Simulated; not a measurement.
# AgBr: how strain makes field gradients

```xyz
2
Lattice="0.0000 2.8861 2.8861 2.8861 0.0000 2.8861 2.8861 2.8861 0.0000" Properties=species:S:1:pos:R:3 pbc="T T T"
Ag    2.8861    2.8861    2.8861
Br    0.0000    0.0000    0.0000
```

Atom numbers follow the list: Ag1, Br2.

The cell is COD entry 9011682, as deposited and not checked against the literature; nothing was relaxed.

Method: DFT, PBEsol, all-electron PAW with datasets made for the crystal, scalar-relativistic.

The runs use a Γ-centred 7×7×7 k mesh, Fermi–Dirac smearing of 0.02 eV, cutoff 260 eV (chosen by the program for this cell), no spin polarisation.

The strain is applied along the Cartesian axes of the cell as listed (γ is the engineering shear, twice εxy = εyz = εzx). Fractional coordinates are held (clamped ions).

The columns are Cartesian components of the electric field gradient at the nuclei, in 10²¹ V/m².

No spin–orbit coupling: at heavy atoms the gradients can be off by tens of per cent for that reason.

Only quantities that a quadratic follows smoothly over the whole series are listed; rougher ones are left out.

```tsv
γ	Vxy at Ag1	Vxy at Br2
-0.0200	0.20	-0.99
0.0000	0.00	0.00
0.0100	-0.10	0.51
0.0200	-0.20	1.02
```

(1) Fit the series and give the gradient–strain slopes.

(2) One run, at γ = -0.0100, is withheld. Predict its row.

Results:

(1) Least-squares fits y = p0 + p1 x + p2 x² to the rows give Vxy at Ag1: p1 = -10, p2 = 5.3e-14; Vxy at Br2: p1 = 50.3, p2 = 34. The slopes p1 are in 10²¹ V/m² per unit strain, for clamped ions.

(2) The fits give 0.10, -0.50; the run gave 0.10, -0.50.

Timing: 5 timed runs behind this (inputs of 2 atoms) took 4.4 to 7.2 s of wall time each (median 4.5 s), on one thread of Arm Neoverse V2. Launch command: `dft run input.yaml --threads 1 --pin off --max-ram 3072MiB --backend cpu --events-out ev --progress --plain --runs-dir out`. The hosts were shared with other jobs. The program was a development build.
